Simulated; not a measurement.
# ZrPt: frozen-core PAW against all-electron methods

```
Zr Pt
1.0
     3.31000    0.00000    0.00000
     0.00000    3.31000    0.00000
     0.00000    0.00000    3.31000
Zr Pt
1 1
Direct
  0.50000 0.50000 0.50000
  0.00000 0.00000 0.00000
```

Atom numbers follow the list: Zr1, Pt2.

The cell comes from COD entry 1523369, which wasn't checked; take it as a given geometry.

Spin–orbit coupling is left out, though it moves levels of the heavy atoms by tenths of an eV or more.

All numbers are computed: DFT, PBE, PAW with the program's default frozen-core files, scalar-relativistic; DFT, PBE, all-electron PAW with datasets made for the crystal, scalar-relativistic; DFT, PBE, all-electron LAPW, scalar-relativistic.

For PAW: a Γ-centred 11×11×11 k mesh, Fermi–Dirac smearing of 0.08 eV, cutoff 420 eV, no spin polarisation. The crystal-made all-electron datasets (AE datasets) take a cutoff of 260 eV at this cell. LAPW targets a basis error of 0.25 meV/atom. The runs share mesh, smearing and spin set-up. Plane-wave (PAW) pressures include the program's estimate of the Pulay term.

Stress and pressure are positive in compression.

Levels count from the Fermi level.

```tsv
quantity	PAW	AE datasets	LAPW
pressure (GPa)	7.41	7.42	7.42
highest filled level at M (eV)	-1.347	-1.346	-1.346
lowest empty level at M (eV)	0.518	0.517	0.517
highest filled level at R (eV)	-1.787	-1.786	-1.786
lowest empty level at R (eV)	2.132	2.129	2.129
highest filled level at X (eV)	-1.163	-1.164	-1.164
lowest empty level at X (eV)	0.540	0.539	0.539
```

PAW's pressure differs from the LAPW value by about 0.01 GPa or less.

Run times: 3 timed runs behind this (inputs of 2 atoms) took 24 to 67 s of wall time each, on one thread of Intel Xeon Platinum 8175M (Skylake/Cascade Lake). Launch command: `dft run input.yaml --threads 1 --pin off --max-ram 2048MiB --backend cpu --events-out ev --progress --plain --runs-dir out`. The hosts were shared, so the times are rough. The program was a development build.
